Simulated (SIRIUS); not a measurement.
Write the native input for SIRIUS 7.12.0 that does the following.

```yaml
Task: single point
Functional: PBE
Potentials_or_basis: all-electron FP-LAPW
Cutoff: 239 eV
Basis: apw+lo standard
k_mesh: 10 × 10 × 10
Occupations: fermi-dirac, width 0.05 eV
Spin: no spin polarisation
Muffin_tin_radii: As 2.13, B 1.55 bohr
Basis_cutoff_gk_cutoff: 4.19 1/bohr
Cutoff_of_density_and_potential_pw_cutoff: 22 1/bohr
lmax_of_the_basis: 10
lmax_of_density_and_potential: 8
Valence_relativity: iora
Core_states: As 1s2s2p, B none
Local_orbitals_radial_functions: As 14, B 11
Reference_energy_of_the_basis: 0.31 Ha
Smallest_sphere_radius_times_basis_cutoff: 6.49
Start_of_the_SCF: LDA density
```

Crystal: BAs.

```
As B
1.0
     0.00000    2.38850    2.38850
     2.38850    0.00000    2.38850
     2.38850    2.38850    0.00000
As B
1 1
Cartesian
  3.5380 3.5381 3.5809
  -0.0887 -0.0276 -0.0453
```

The cell isn't the ideal one: atoms moved at random.

One way to write it, as run:

sirius.json

```json
{
  "control": {
    "processing_unit": "cpu",
    "std_evp_solver_name": "lapack",
    "gen_evp_solver_name": "lapack",
    "verbosity": 2,
    "print_forces": true,
    "ortho_rf": true,
    "use_second_variation": true,
    "rmt_max": 3.0,
    "num_bands_to_print": 21,
    "save_wf": true
  },
  "parameters": {
    "electronic_structure_method": "full_potential_lapwlo",
    "xc_functionals": ["XC_GGA_X_PBE", "XC_GGA_C_PBE"],
    "core_relativity": "dirac",
    "valence_relativity": "iora",
    "num_fv_states": 21,
    "smearing": "fermi_dirac",
    "smearing_width": 0.0018374661,
    "pw_cutoff": 22,
    "gk_cutoff": 4.19,
    "lmax_apw": 10,
    "lmax_rho": 8,
    "lmax_pot": 8,
    "num_mag_dims": 0,
    "auto_rmt": 0,
    "ngridk": [10, 10, 10],
    "shiftk": [0, 0, 0],
    "num_dft_iter": 80,
    "energy_tol": 1e-07,
    "density_tol": 1e-05,
    "use_symmetry": true
  },
  "settings": {"tol_ne": 1e-10},
  "iterative_solver": {"type": "exact"},
  "mixer": {"type": "anderson", "beta": 0.5, "max_history": 8},
  "unit_cell": {
    "lattice_vectors": [[0.0, 4.5136108487, 4.5136108487], [4.5136108487, 0.0, 4.5136108487], [4.5136108487, 4.5136108487, 0.0]],
    "atom_types": ["As", "B"],
    "atom_files": {"As": "As.json", "B": "B.json"},
    "atoms": {"As": [[0.749623, 0.749586, 0.731697]], "B": [[0.003312, -0.022267, -0.014858]]}
  }
}
```

As.json

```json
{
  "name": "arsenic",
  "symbol": "As",
  "number": 33,
  "mass": 74.9216,
  "rmin": 1e-06,
  "rmt": 2.13,
  "nrmt": 800,
  "rinf": 15.07,
  "core": "1s2s2p",
  "valence": [
    {"basis": [{"enu": 0.11, "dme": 0, "n": 0, "auto": 0}, {"enu": 0.11, "dme": 1, "n": 0, "auto": 0}]},
    {"l": 0, "n": 1, "basis": [{"enu": 0.0886, "dme": 0, "n": 0, "auto": 0}]},
    {"l": 1, "n": 2, "basis": [{"enu": 0.21, "dme": 0, "n": 0, "auto": 0}]},
    {"l": 2, "n": 3, "basis": [{"enu": 0.21, "dme": 0, "n": 0, "auto": 0}]},
    {"l": 3, "n": 4, "basis": [{"enu": 0.21, "dme": 0, "n": 0, "auto": 0}]}
  ],
  "lo": [
    {
      "l": 0,
      "basis": [{"enu": 0.0886, "dme": 0, "n": 0, "auto": 0}, {"enu": 0.0886, "dme": 1, "n": 0, "auto": 0}]
    },
    {
      "l": 0,
      "basis": [{"enu": 0.0886, "dme": 1, "n": 0, "auto": 0}, {"enu": 0.0886, "dme": 2, "n": 0, "auto": 0}]
    },
    {
      "l": 0,
      "basis": [{"enu": -6.5408, "dme": 0, "n": 3, "auto": 1}, {"enu": -6.5408, "dme": 1, "n": 3, "auto": 1}]
    },
    {
      "l": 0,
      "basis": [{"enu": 0.0886, "dme": 0, "n": 0, "auto": 0}, {"enu": 2.7336, "dme": 0, "n": 0, "auto": 0}]
    },
    {"l": 1, "basis": [{"enu": 0.21, "dme": 0, "n": 0, "auto": 0}, {"enu": 0.21, "dme": 1, "n": 0, "auto": 0}]},
    {
      "l": 1,
      "basis": [{"enu": -4.4909, "dme": 0, "n": 3, "auto": 1}, {"enu": -4.4909, "dme": 1, "n": 3, "auto": 1}]
    },
    {
      "l": 1,
      "basis": [{"enu": -4.4909, "dme": 1, "n": 3, "auto": 1}, {"enu": 0.21, "dme": 0, "n": 0, "auto": 0}]
    },
    {"l": 1, "basis": [{"enu": 0.21, "dme": 0, "n": 0, "auto": 0}, {"enu": 4.2656, "dme": 0, "n": 0, "auto": 0}]},
    {"l": 2, "basis": [{"enu": 0.21, "dme": 0, "n": 0, "auto": 0}, {"enu": 0.21, "dme": 1, "n": 0, "auto": 0}]},
    {
      "l": 2,
      "basis": [{"enu": -1.0985, "dme": 0, "n": 3, "auto": 1}, {"enu": -1.0985, "dme": 1, "n": 3, "auto": 1}]
    },
    {
      "l": 2,
      "basis": [{"enu": -1.0985, "dme": 1, "n": 3, "auto": 1}, {"enu": 0.21, "dme": 0, "n": 0, "auto": 0}]
    },
    {"l": 2, "basis": [{"enu": 0.21, "dme": 0, "n": 0, "auto": 0}, {"enu": 4.7946, "dme": 0, "n": 0, "auto": 0}]},
    {"l": 3, "basis": [{"enu": 0.21, "dme": 0, "n": 0, "auto": 0}, {"enu": 0.21, "dme": 1, "n": 0, "auto": 0}]},
    {"l": 3, "basis": [{"enu": 0.21, "dme": 0, "n": 0, "auto": 0}, {"enu": 4.0452, "dme": 0, "n": 0, "auto": 0}]}
  ],
  "free_atom": [... radial grid and density of the free atom, the start of the SCF ...]
}
```

B.json

```json
{
  "name": "boron",
  "symbol": "B",
  "number": 5,
  "mass": 10.811,
  "rmin": 1e-06,
  "rmt": 1.55,
  "nrmt": 800,
  "rinf": 17.81,
  "core": "",
  "valence": [
    {"basis": [{"enu": 0.11, "dme": 0, "n": 0, "auto": 0}, {"enu": 0.11, "dme": 1, "n": 0, "auto": 0}]},
    {"l": 0, "n": 1, "basis": [{"enu": 0.1559, "dme": 0, "n": 0, "auto": 0}]},
    {"l": 1, "n": 2, "basis": [{"enu": 0.21, "dme": 0, "n": 0, "auto": 0}]},
    {"l": 2, "n": 3, "basis": [{"enu": 0.21, "dme": 0, "n": 0, "auto": 0}]},
    {"l": 3, "n": 4, "basis": [{"enu": 0.21, "dme": 0, "n": 0, "auto": 0}]}
  ],
  "lo": [
    {
      "l": 0,
      "basis": [{"enu": 0.1559, "dme": 0, "n": 0, "auto": 0}, {"enu": 0.1559, "dme": 1, "n": 0, "auto": 0}]
    },
    {
      "l": 0,
      "basis": [{"enu": 0.1559, "dme": 1, "n": 0, "auto": 0}, {"enu": 0.1559, "dme": 2, "n": 0, "auto": 0}]
    },
    {
      "l": 0,
      "basis": [{"enu": -6.2164, "dme": 0, "n": 1, "auto": 1}, {"enu": -6.2164, "dme": 1, "n": 1, "auto": 1}]
    },
    {
      "l": 0,
      "basis": [{"enu": 0.1559, "dme": 0, "n": 0, "auto": 0}, {"enu": 5.1507, "dme": 0, "n": 0, "auto": 0}]
    },
    {"l": 1, "basis": [{"enu": 0.21, "dme": 0, "n": 0, "auto": 0}, {"enu": 0.21, "dme": 1, "n": 0, "auto": 0}]},
    {"l": 1, "basis": [{"enu": 0.21, "dme": 1, "n": 0, "auto": 0}, {"enu": 0.21, "dme": 2, "n": 0, "auto": 0}]},
    {"l": 1, "basis": [{"enu": 0.21, "dme": 0, "n": 0, "auto": 0}, {"enu": 5.954, "dme": 0, "n": 0, "auto": 0}]},
    {"l": 2, "basis": [{"enu": 0.21, "dme": 0, "n": 0, "auto": 0}, {"enu": 0.21, "dme": 1, "n": 0, "auto": 0}]},
    {"l": 2, "basis": [{"enu": 0.21, "dme": 1, "n": 0, "auto": 0}, {"enu": 0.21, "dme": 2, "n": 0, "auto": 0}]},
    {"l": 2, "basis": [{"enu": 0.21, "dme": 0, "n": 0, "auto": 0}, {"enu": 6.7032, "dme": 0, "n": 0, "auto": 0}]},
    {"l": 3, "basis": [{"enu": 0.21, "dme": 0, "n": 0, "auto": 0}, {"enu": 0.21, "dme": 1, "n": 0, "auto": 0}]}
  ],
  "free_atom": [... radial grid and density of the free atom, the start of the SCF ...]
}
```

sirius_start.json

```json
{
  "control": {
    "processing_unit": "cpu",
    "std_evp_solver_name": "lapack",
    "gen_evp_solver_name": "lapack",
    "verbosity": 1,
    "print_forces": false,
    "ortho_rf": true,
    "use_second_variation": true,
    "rmt_max": 3.0,
    "num_bands_to_print": 21,
    "save_wf": false
  },
  "parameters": {
    "electronic_structure_method": "full_potential_lapwlo",
    "xc_functionals": ["XC_LDA_X", "XC_LDA_C_PW"],
    "core_relativity": "dirac",
    "valence_relativity": "iora",
    "num_fv_states": 21,
    "smearing": "fermi_dirac",
    "smearing_width": 0.0055123983,
    "pw_cutoff": 22,
    "gk_cutoff": 3.35,
    "lmax_apw": 10,
    "lmax_rho": 8,
    "lmax_pot": 8,
    "num_mag_dims": 0,
    "auto_rmt": 0,
    "ngridk": [4, 4, 4],
    "shiftk": [0, 0, 0],
    "num_dft_iter": 30,
    "energy_tol": 0.01,
    "density_tol": 0.05,
    "use_symmetry": true
  },
  "settings": {"tol_ne": 1e-10},
  "iterative_solver": {"type": "exact"},
  "mixer": {"type": "anderson", "beta": 0.5, "max_history": 8},
  "unit_cell": {
    "lattice_vectors": [[0.0, 4.5136108487, 4.5136108487], [4.5136108487, 0.0, 4.5136108487], [4.5136108487, 4.5136108487, 0.0]],
    "atom_types": ["As", "B"],
    "atom_files": {"As": "As.json", "B": "B.json"},
    "atoms": {"As": [[0.749623, 0.749586, 0.731697]], "B": [[0.003312, -0.022267, -0.014858]]}
  }
}
```

Potentials or basis: all-electron FP-LAPW, apw+lo standard.

Launch:

```sh
$ OMP_NUM_THREADS=1 sirius.scf --input=sirius_start.json --output=start.json
$ OMP_NUM_THREADS=1 sirius.scf --input=sirius.json --output=output.json --task=1
```

It gave:

```json
{
 "Largest force": "0.995 eV/Å",
 "Band gap on the k mesh": "0.66 eV, indirect (least direct gap 2.40 eV)",
 "All electrons inside the program's atomic spheres": "As 30.89; B 3.38 (radii As 2.13, B 1.55 bohr)"
}
```

Run time: 6 min on 1 thread of Arm Neoverse V1, with other jobs on the host, peak memory 1.7 GiB.
